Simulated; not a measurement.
AlAs: distorted cells

Computed with an electronic-structure code, DFT PBE, scalar-relativistic, plane waves, PAW.

Plane waves to 420 eV, a k mesh through Γ of 9×9×4 on the computed 4-atom cell and Gaussian smearing (0.02 eV); no spin polarisation.

Reference cell:

```xyz
4
Lattice="4.0024 0.0000 0.0000 -2.0012 3.4662 0.0000 0.0000 0.0000 6.5778" Properties=species:S:1:pos:R:3 pbc="T T T"
Al    0.0000    2.3108    0.0045
Al    2.0012    1.1554    3.2934
As    0.0000    2.3108    2.4688
As    2.0012    1.1554    5.7577
```

Each variant moves atoms of this cell by the vectors given, if any (Å), and then applies a symmetric strain (tensor components, Cartesian axes). The reference cell isn't relaxed at this level. Energies are per atom at zero smearing, counted from the lowest variant. Pressure is positive in compression.

1. strain (xx yy zz yz xz xy, %) -5.47 -5.47 3.53 0.00 0.00 0.00; moves: Al1 (0.000, 0.000, -0.250); Al2 (0.000, 0.000, -0.250); As3 (0.000, 0.000, 0.250); As4 (0.000, 0.000, 0.250)
2. strain (xx yy zz yz xz xy, %) 2.53 2.53 -0.47 0.00 0.00 0.00; moves: Al1 (0.000, 0.000, 0.060); Al2 (0.000, 0.000, 0.060); As3 (0.000, 0.000, -0.060); As4 (0.000, 0.000, -0.060)
3. strain (xx yy zz yz xz xy, %) 1.51 4.79 2.85 0.63 1.12 2.00; moves: Al1 (-0.046, 0.042, 0.091); Al2 (0.095, 0.015, 0.036); As3 (0.018, -0.014, -0.030); As4 (-0.068, -0.042, -0.097)
4. strain (xx yy zz yz xz xy, %) -3.30 -3.30 5.70 0.00 0.00 0.00; moves: Al1 (0.000, 0.000, 0.250); Al2 (0.000, 0.000, 0.250); As3 (0.000, 0.000, -0.250); As4 (0.000, 0.000, -0.250)
5. strain (xx yy zz yz xz xy, %) -1.13 -2.01 0.39 -1.16 2.00 -0.76; moves: Al1 (-0.105, 0.060, -0.013); Al2 (0.105, -0.060, -0.051); As3 (0.143, -0.083, 0.059); As4 (-0.143, 0.083, 0.006)
6. strain (xx yy zz yz xz xy, %) 0.40 -0.83 -3.22 0.02 0.77 0.20; moves: Al1 (-0.110, -0.029, 0.012); Al2 (0.238, 0.059, 0.019); As3 (-0.060, 0.028, -0.057); As4 (-0.068, -0.058, 0.026)
7. strain (xx yy zz yz xz xy, %) -1.98 -1.90 -1.84 0.13 -0.27 0.50; moves: Al1 (0.023, 0.105, 0.072); Al2 (-0.070, -0.028, 0.007); As3 (-0.032, -0.003, -0.011); As4 (0.078, -0.075, -0.068)
8. strain (xx yy zz yz xz xy, %) -6.01 -6.01 2.99 0.00 0.00 0.00; moves: Al1 (0.000, 0.000, -0.100); Al2 (0.000, 0.000, -0.100); As3 (0.000, 0.000, 0.100); As4 (0.000, 0.000, 0.100)

```csv
result,ΔE (meV/atom),P (GPa),largest force (eV/Å),gap on mesh (eV)
A,23.6,-3.00,1.58,0.87
B,264.6,15.99,2.09,1.93
C,43.6,7.74,2.02,1.30
D,95.8,6.95,3.06,1.00
E,0.0,-0.13,1.57,1.48
F,540.3,19.91,1.70,1.50
G,0.2,4.60,1.09,1.64
H,617.7,7.69,6.77,0
```

(1) Which variant gave which result?

An odd mesh misses points on the zone edge, so a gap read on it can be too wide. The smearing is narrow for a metal on this mesh.

## Answers

(1) A is 3, B is 8, C is 7, D is 6, E is 2, F is 1, G is 5, H is 4.

This wurtzite form isn't the usual stable structure of the compound.

Timing: 8 timed runs behind this (PBE single point; inputs of 4 atoms) took 9.5 to 56 s of wall time each (median 28 s), on one thread (processor not recorded). The program was a development build.
